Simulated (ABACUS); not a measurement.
# Nb2N (P-3m1) in ABACUS: equation of state

How stiff is Nb2N in PBE, and what volume does it want? The cell is scaled to several volumes.

Program: ABACUS 3.10.1. These are calculated values, not measurements. Logs are shortened: lines on timing, memory, paths and dates and some standing lists are left out, and cuts for length are marked.

**1. The crystal as given**

The structure is trigonal, space group P-3m1 (No. 164). The conventional cell has a = 3.157 Å, b = 3.157 Å, c = 4.857 Å, α = 90.00°, β = 90.00°, γ = 120.00°. Nb (site symmetry 3m) has 3 N at 2.18 Å as nearest neighbours. Around N (site symmetry -3m) lie 6 Nb at 2.18 Å.

The cell comes from a database or a generator and needn't be the stable form of this composition.

**2. Equation of state, PBE, 13.14 Å³/atom (volume scaled by 0.94)**

INPUT

```
INPUT_PARAMETERS
suffix              Nb2N
calculation         scf
basis_type          pw
pseudo_dir          ./
symmetry            1
dft_functional      pbe
ecutwfc             84
pseudo_rcut         10
nspin               1
nbands              20
ks_solver           dav
smearing_method     fd
smearing_sigma      0.00367493
scf_thr             1e-08
scf_nmax            100
mixing_type         broyden
mixing_beta         0.7
cal_force           1
cal_stress          1
kpar                4
```

STRU

```
ATOMIC_SPECIES
Nb 92.9064 Nb.upf
N 14.0070 N.upf

LATTICE_CONSTANT
1.8897261246

LATTICE_VECTORS
3.0929648304 0.0000000000 0.0000000000
-1.5464824152 2.6785861161 0.0000000000
0.0000000000 0.0000000000 4.7575489971

ATOMIC_POSITIONS
Direct

Nb
0.0
2
0.3333333333 0.6666666667 0.7475800000 1 1 1
0.6666666667 0.3333333333 0.2524200000 1 1 1

N
0.0
1
0.0000000000 0.0000000000 0.5000000000 1 1 1
```

KPT

```
K_POINTS
0
Gamma
10 10 6 0 0 0
```

Potentials or basis: PseudoDojo NC SR 0.4.1 PBE standard, plane waves.

Run with:

```
$ OMP_NUM_THREADS=1 mpirun -np 4 abacus > log
```

running log:

```text
ABACUS v3.10.1

               Atomic-orbital Based Ab-initio Computation at UStc

 ------------------------------------------------------------------------------------

 READING GENERAL INFORMATION
                           global_out_dir = OUT.Nb2N/
                           global_in_card = INPUT
                               pseudo_dir = ./
[... 8 lines left out ...]

 READING ATOM TYPE 1
                               atom label = Nb
                      L=0, number of zeta = 1
                      L=1, number of zeta = 1
                      L=2, number of zeta = 1
             number of atom for this type = 2

 READING ATOM TYPE 2
                               atom label = N
                      L=0, number of zeta = 1
                      L=1, number of zeta = 1
                      L=2, number of zeta = 1
             number of atom for this type = 1

                        TOTAL ATOM NUMBER = 3
DIRECT COORDINATES
    atom                   x                   y                   z     mag                  vx                  vy                  vz
taud_Nb1            0.3333333333        0.6666666667        0.7475800000  0.0000        0.0000000000        0.0000000000        0.0000000000
taud_Nb2            0.6666666667        0.3333333333        0.2524200000  0.0000        0.0000000000        0.0000000000        0.0000000000
taud_N1            0.0000000000        0.0000000000        0.5000000000  0.0000        0.0000000000        0.0000000000        0.0000000000

                          Volume (Bohr^3) = 265.987
                             Volume (A^3) = 39.4152

 Lattice vectors: (Cartesian coordinate: in unit of a_0)
             +3.09296                  +0                  +0
             -1.54648            +2.67859                  +0
                   +0                  +0            +4.75755
 Reciprocal vectors: (Cartesian coordinate: in unit of 2 pi/a_0)
            +0.323314           +0.186666                  -0
                   -0           +0.373331                  -0
                   +0                  -0           +0.210192
 The esolver type has been set to : ksdft_pw

                PAO radial cut off (Bohr) = 10

 Read in pseudopotential file is Nb.upf
                     pseudopotential type = NC
          exchange-correlation functional = PBE
                 nonlocal core correction = 1
                        valence electrons = 13
                                     lmax = 2
                           number of zeta = 4
                     number of projectors = 6
                           L of projector = 0
[... 5 lines left out ...]
                PAO radial cut off (Bohr) = 10

 Read in pseudopotential file is N.upf
                     pseudopotential type = NC
          exchange-correlation functional = PBE
                 nonlocal core correction = 1
                        valence electrons = 5
                                     lmax = 1
                           number of zeta = 2
                     number of projectors = 4
                           L of projector = 0
                           L of projector = 0
                           L of projector = 1
                           L of projector = 1
     initial pseudo atomic orbital number = 24

 SETUP THE ELECTRONS NUMBER
            electron number of element Nb = 13
      total electron number of element Nb = 26
             electron number of element N = 5
       total electron number of element N = 5
            AUTOSET number of electrons:  = 31
                           occupied bands = 16
                                   NBANDS = 20
                                   NLOCAL = 27

%%%%%%%%%%%%%%%%%%%%%%%%%%%%%%%%%%%%%%%%%%%%%%%%%%%%%%%%%%%%%%%%%%%%%%%%%%%%%%%%%%%%%%%%%%%%%%%%%%%%%%%%%%
 Warning: the number of valence electrons in pseudopotential > 5 for Nb: [Kr] 4d4 5s1
 Pseudopotentials with additional electrons can yield (more) accurate outcomes, but may be less efficient.
 If you're confident that your chosen pseudopotential is appropriate, you can safely ignore this warning.
%%%%%%%%%%%%%%%%%%%%%%%%%%%%%%%%%%%%%%%%%%%%%%%%%%%%%%%%%%%%%%%%%%%%%%%%%%%%%%%%%%%%%%%%%%%%%%%%%%%%%%%%%%

 SETUP THE PLANE WAVE BASIS
 energy cutoff for charge/potential (unit:Ry) = 336
            fft grid for charge/potential = [ 36, 36, 54 ]
                        fft grid division = [ 1, 1, 1 ]
        big fft grid for charge/potential = [ 36, 36, 54 ]
                                     nbxx = 69984
                                     nrxx = 69984

 SETUP PLANE WAVES FOR CHARGE/POTENTIAL
                    number of plane waves = 27581
                         number of sticks = 793

 PARALLEL PW FOR CHARGE/POTENTIAL
     PROC   COLUMNS(POT)             PW
        1            793          27581
 --------------- sum -------------------
        1            793          27581
                            number of |g| = 1339
                                  max |g| = 30.3556
                                  min |g| = 0

----------- Double Check Mixing Parameters Begin ------------
mixing_type: broyden
mixing_beta: 0.7
mixing_gg0: 1
mixing_gg0_min: 0.1
mixing_ndim: 8
----------- Double Check Mixing Parameters End ------------

 LATTICE VECTORS: (CARTESIAN COORDINATE: IN UNIT OF A0)
             +3.09296                  +0                  +0
             -1.54648            +2.67859                  +0
                   +0                  +0            +4.75755
                       right hand lattice = 1
                                   NORM_A = 3.09296
                                   NORM_B = 3.09296
                                   NORM_C = 4.75755
                           ALPHA (DEGREE) = 90
                           BETA  (DEGREE) = 90
                           GAMMA (DEGREE) = 120

 The lattice vectors have been changed (STRU_SIMPLE.cif)

(for optimal symmetric configuration:)
                             BRAVAIS TYPE = 4
                     BRAVAIS LATTICE NAME = 04. Hexagonal cell
                                    ibrav = 4
                                    IBRAV = 4
                                  BRAVAIS = HEXAGONAL CELL
                       LATTICE CONSTANT A = 3.09296
                                C/A RATIO = 1.53818
Original cell was already a primitive cell.
                        ROTATION MATRICES = 24
              PURE POINT GROUP OPERATIONS = 12
                   SPACE GROUP OPERATIONS = 12
                                       C2 = 3
                                       C3 = 2
                                       C4 = 0
                                       C6 = 0
                                       S1 = 3
                                       S3 = 0
                                       S4 = 0
                                       S6 = 2
                              POINT GROUP = D_3d
                                       C2 = 3
                                       C3 = 2
                                       C4 = 0
                                       C6 = 0
                                       S1 = 3
                                       S3 = 0
                                       S4 = 0
                                       S6 = 2
               POINT GROUP IN SPACE GROUP = D_3d

 SETUP K-POINTS
                                    nspin = 1
                   Input type of k points = Monkhorst-Pack(Gamma)
                                   nkstot = 600
                       right hand lattice = 1
(for reciprocal lattice: )
                             BRAVAIS TYPE = 4
                     BRAVAIS LATTICE NAME = 04. Hexagonal cell
                                    ibrav = 4
                       right hand lattice = 1
(for k-lattice: )
                             BRAVAIS TYPE = 4
                     BRAVAIS LATTICE NAME = 04. Hexagonal cell
                                    ibrav = 4
                       right hand lattice = 1
                        ROTATION MATRICES = 24
                               nkstot_ibz = 72
K-POINTS REDUCTION ACCORDING TO SYMMETRY
     IBZ    DIRECT_X    DIRECT_Y    DIRECT_Z  WEIGHT  ibz2bz
       1  0.00000000  0.00000000  0.00000000  0.0017       0
       2 -0.10000000  0.10000000  0.00000000  0.0100       1
       3 -0.20000000  0.20000000  0.00000000  0.0100       2
       4 -0.30000000  0.30000000  0.00000000  0.0100       3
       5 -0.40000000  0.40000000  0.00000000  0.0100       4
       6  0.50000000  0.50000000  0.00000000  0.0050       5
[... 22 lines left out ...]
      29  0.40000000  0.50000000  0.16666667  0.0200     115
      30  0.40000000 -0.30000000  0.16666667  0.0200     116
[... 42 further k points ...]

                               nkstot now = 72
[... K-POINTS DIRECT COORDINATES: 72 rows ...]

           k-point number in this process = 18
       minimum distributed K point number = 18
[... stars of the k points ...]

[... K-POINTS CARTESIAN COORDINATES: 18 rows ...]

[... K-POINTS DIRECT COORDINATES: 18 rows ...]

 SETUP PLANE WAVES FOR WAVE FUNCTIONS
     energy cutoff for wavefunc (unit:Ry) = 84
              fft grid for wave functions = [ 36, 36, 54 ]
                    number of plane waves = 4805
                         number of sticks = 253

 PARALLEL PW FOR WAVE FUNCTIONS
     PROC   COLUMNS(POT)             PW
        1            253           4805
 --------------- sum -------------------
        1            253           4805

 SETUP NONLOCAL PSEUDOPOTENTIALS IN PLANE WAVE BASIS
 Nb non-local projectors:
 projector 1 L=0
 projector 2 L=0
 projector 3 L=1
 projector 4 L=1
 projector 5 L=2
 projector 6 L=2
 N non-local projectors:
 projector 1 L=0
 projector 2 L=0
 projector 3 L=1
 projector 4 L=1
      TOTAL NUMBER OF NONLOCAL PROJECTORS = 44

 Init Non-Local PseudoPotential table :
 Init Non-Local-Pseudopotential done.

                                     npwx = 3489

 Make real space PAO into reciprocal space.
       max mesh points in Pseudopotential = 1001
     dq(describe PAO in reciprocal space) = 0.01
                                    max q = 1104

 number of pseudo atomic orbitals for Nb is 4
WARNING: norm of atomic wavefunction # 3 of atomic type Nb is 0.999884, renormalized
WARNING: norm of atomic wavefunction # 4 of atomic type Nb is 0.999302, renormalized

 number of pseudo atomic orbitals for N is 2
WARNING: norm of atomic wavefunction # 2 of atomic type N is 0.999999, renormalized

 -------------------------------------------
 SELF-CONSISTENT
 -------------------------------------------
                                 init_chg = atomic

 PW ALGORITHM --------------- ION=   1  ELEC=   1--------------------------------

 Density error is 1.00887490108
                          Error Threshold = 0.01
----------------------------------------------------------
     Energy           Rydberg                 eV
----------------------------------------------------------
 E_KohnSham     -269.6127516949      -3668.2696765095
 E_Harris       -272.4184906752      -3706.4437137428
 E_Fermi        1.4773908969         20.1009343705
----------------------------------------------------------
[... 75 lines left out ...]
 Density error is 3.10117792665e-09
                          Error Threshold = 1.67188286208e-10
----------------------------------------------------------
     Energy           Rydberg                 eV
----------------------------------------------------------
 E_KohnSham     -270.0665210881      -3674.4435258347
 E_KS(sigma->0) -270.0661403052      -3674.4383450179
 E_Harris       -270.0665427025      -3674.4438199144
 E_band         -6.1180489880        -83.2403268804
 E_one_elec     -26.6331043579       -362.3619746960
 E_Hartree      33.5232095836        456.1066655846
 E_xc           -58.5374093421       -796.4423132104
 E_Ewald        -218.4184554059      -2971.7355418792
 E_entropy(-TS) -0.0007615658        -0.0103616337
 E_descf        0.0000000000         0.0000000000
 E_exx          0.0000000000         0.0000000000
 E_Fermi        1.4227813164         19.3579329106
----------------------------------------------------------

 charge density convergence is achieved
 final etot is -3674.4435258 eV
 EFERMI = 19.357932911 eV

 STATE ENERGY(eV) AND OCCUPATIONS    NSPIN == 1
 1/18 kpoint (Cartesian) = 0.0000 0.0000 0.0000 (3489 pws)
       1       -36.0855     0.00333333
       2       -35.8684     0.00333333
       3       -12.8404     0.00333333
       4       -11.8450     0.00333333
       5       -11.8450     0.00333333
       6       -11.6774     0.00333333
[... 12 lines left out ...]
      19        20.0396    4.00205e-09
      20        20.6321    2.85634e-14
[... 93 lines left out ...]
       4       -12.4021      0.0100000
       5       -12.2187      0.0100000
       6       -12.1124      0.0100000
[... 12 lines left out ...]
      19        22.7460    3.72667e-32
      20        23.3286    3.24328e-37

[... levels at 12 further k points ...]

------------------------------------------------------------------------------------------
 TOTAL-FORCE (eV/Angstrom)
------------------------------------------------------------------------------------------
                       Nb1         0.0000000000         0.0000000000         0.2834985969
                       Nb2         0.0000000000         0.0000000000        -0.2834985969
                        N1         0.0000000000         0.0000000000         0.0000000000
------------------------------------------------------------------------------------------

----------------------------------------------------------------
 TOTAL-STRESS (KBAR)
----------------------------------------------------------------
       137.1041606076         0.0000000000         0.0000000000
         0.0000000000       137.1041606115         0.0000000000
        -0.0000000000         0.0000000000       143.2669541613
----------------------------------------------------------------
 TOTAL-PRESSURE: 139.158425 KBAR

 --------------------------------------------
 !FINAL_ETOT_IS -3674.4435258347025410 eV
 --------------------------------------------
```

Wall time 18 s (4 MPI ranks of AMD EPYC 7B13 (Zen 3), shared host); peak memory 0.4 GiB.

Results:

```yaml
Free_energy: -3674.4435 eV
Pressure: 13.9 GPa
Largest_force: 0.283 eV/Å
Band_gap_on_the_k_mesh: none (metal or under the smearing width)
```

Caveat: there are fewer bands than atomic start orbitals, so a level may be missed at k points of high symmetry.

**3. Equation of state, PBE, 13.42 Å³/atom (volume scaled by 0.96)**

INPUT is that of step 2.

Changes to STRU since step 2:

```diff
@@ -8,5 +8,5 @@
 LATTICE_VECTORS
-3.0929648304 0.0000000000 0.0000000000
--1.5464824152 2.6785861161 0.0000000000
-0.0000000000 0.0000000000 4.7575489971
+3.1147469906 0.0000000000 0.0000000000
+-1.5573734952 2.6974500202 0.0000000000
+0.0000000000 0.0000000000 4.7910539672
```

KPT is that of step 2.

Potentials or basis: PseudoDojo NC SR 0.4.1 PBE standard, plane waves.

Run with:

```
$ OMP_NUM_THREADS=1 mpirun -np 4 abacus > log
```

Wall time 18 s (4 MPI ranks of AMD EPYC 7B13 (Zen 3), shared host); peak memory 0.4 GiB.

It converged, with:

```
Free energy            : -3674.4997 eV
Pressure               : 7.6 GPa
Largest force          : 0.105 eV/Å
Band gap on the k mesh : none (metal or under the smearing width)
```

Caveat: there are fewer bands than atomic start orbitals, so a level may be missed at k points of high symmetry.

**4. Equation of state, PBE, 13.70 Å³/atom (volume scaled by 0.98)**

INPUT is that of step 3.

Changes to STRU since step 3:

```diff
@@ -8,5 +8,5 @@
 LATTICE_VECTORS
-3.1147469906 0.0000000000 0.0000000000
--1.5573734952 2.6974500202 0.0000000000
-0.0000000000 0.0000000000 4.7910539672
+3.1362286831 0.0000000000 0.0000000000
+-1.5681143415 2.7160537116 0.0000000000
+0.0000000000 0.0000000000 4.8240967628
```

KPT is that of step 3.

Run with:

```
$ OMP_NUM_THREADS=1 mpirun -np 4 abacus > log
```

Wall time 18 s (4 MPI ranks of AMD EPYC 7B13 (Zen 3), shared host); peak memory 0.44 GiB.

It converged, with:

```
Free energy            : -3674.5247 eV
Pressure               : 2.0 GPa
Largest force          : 0.058 eV/Å
Band gap on the k mesh : none (metal or under the smearing width)
```

Caveat: there are fewer bands than atomic start orbitals, so a level may be missed at k points of high symmetry.

**5. Equation of state, PBE, 13.98 Å³/atom**

INPUT is that of step 4.

Changes to STRU since step 4:

```diff
@@ -8,5 +8,5 @@
 LATTICE_VECTORS
-3.1362286831 0.0000000000 0.0000000000
--1.5681143415 2.7160537116 0.0000000000
-0.0000000000 0.0000000000 4.8240967628
+3.1574200603 0.0000000000 0.0000000000
+-1.5787100301 2.7344059826 0.0000000000
+0.0000000000 0.0000000000 4.8566930000
```

KPT is that of step 4.

Run with:

```
$ OMP_NUM_THREADS=1 mpirun -np 4 abacus > log
```

It took 18 s on 4 MPI ranks of AMD EPYC 7B13 (Zen 3), shared host; peak memory 0.44 GiB.

The run converged. Its results:

```
Free energy            : -3674.5216 eV
Pressure               : -3.1 GPa
Largest force          : 0.207 eV/Å
Band gap on the k mesh : none (metal or under the smearing width)
```

Caveat: there are fewer bands than atomic start orbitals, so a level may be missed at k points of high symmetry.

[end of part 1 of 2]
